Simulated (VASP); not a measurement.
Wanted: the native input for a VASP 6.6.1 run.

```
Task                   : single point
Functional             : PBE
Potentials or basis    : VASP PAW PBE potentials, release 64 (Ni, O, H)
Cutoff                 : 520 eV
k mesh                 : 10 × 10 × 6
Occupations            : fermi-dirac, width 0.05 eV
Spin                   : collinear spin, typed start
Starting moments       : [2.5, 0.0, 0.0, 0.0, 0.0] μB
Dipole correction      : no
Further INCAR settings : ALGO = Normal; EDIFF = 1e-06; NBANDS = 24
```

The structure of NiH2O2 lies in POSCAR:

```
NiH2O2
1.0
    3.1268000000      0.0000000000      0.0000000000
   -1.5634000000      2.7078882326      0.0000000000
    0.0000000000      0.0000000000      4.6060000000
Ni O H
1 2 2
Direct
    0.0000000000      0.0000000000      0.0000000000
    0.6666666667      0.3333333333      0.7847000000
    0.3333333333      0.6666666667      0.2153000000
    0.6666666667      0.3333333333      0.5463000000
    0.3333333333      0.6666666667      0.4537000000
```

The input as run:

INCAR

```
SYSTEM = NiH2O2
PREC     = Accurate       ! precision mode
ENCUT    = 520            ! plane-wave cutoff, eV
EDIFF    = 1E-6           ! SCF threshold, eV
ISMEAR   = -1             ! smearing method
SIGMA    = 0.05           ! smearing width, eV
LREAL    = .False.        ! projectors in reciprocal space
LASPH    = .True.         ! aspherical terms in the spheres
NELM     = 150            ! most SCF steps
ALGO     = Normal         ! electronic algorithm
ISIF     = 2              ! what is computed and relaxed
LWAVE    = .False.        ! write WAVECAR
LCHARG   = .False.        ! write CHGCAR
ISPIN    = 2              ! spin polarisation
MAGMOM   = 2.5 0 0 0 0    ! initial moments
LORBIT   = 11             ! projections on sites
LMAXMIX  = 4              ! l up to which the mixer works
GGA      = PE             ! functional
NBANDS   = 24             ! bands
```

KPOINTS

```
Automatic mesh
0
Gamma
  10 10 6
  0 0 0
```

Potentials or basis: VASP PAW PBE potentials, release 64 (Ni, O, H).

Command:

```console
$ cat potpaw_PBE.64/Ni/POTCAR potpaw_PBE.64/O/POTCAR potpaw_PBE.64/H/POTCAR > POTCAR
$ mpirun -np 1 vasp_std > vasp.out
```

Results of the run:

| Item | Value |
| --- | --- |
| Pressure | -7.2 GPa |
| Largest force | 3.787 eV/Å |
| Band gap on the k mesh | 0.91 eV, indirect (least direct gap 1.31 eV) |
| Net moment | 2.00 μB per cell |
| Site moments | Ni +1.59; O +0.17; H +0.00 μB |
| Valence electrons inside the program's atomic spheres | Ni 8.95; O 5.02; H 0.57 |

Caveat: a cell with one magnetic atom can't hold antiferromagnetic order, which such compounds often take; forces of over 1 eV/Å show positions far from the minimum, so gaps and moduli don't describe the material at rest.

Run time: 100 s on 1 thread of Intel(R) Xeon(R) Platinum 8259CL CPU @ 2.50GHz (Skylake/Cascade Lake), on a shared host, peak memory 0.24 GiB.
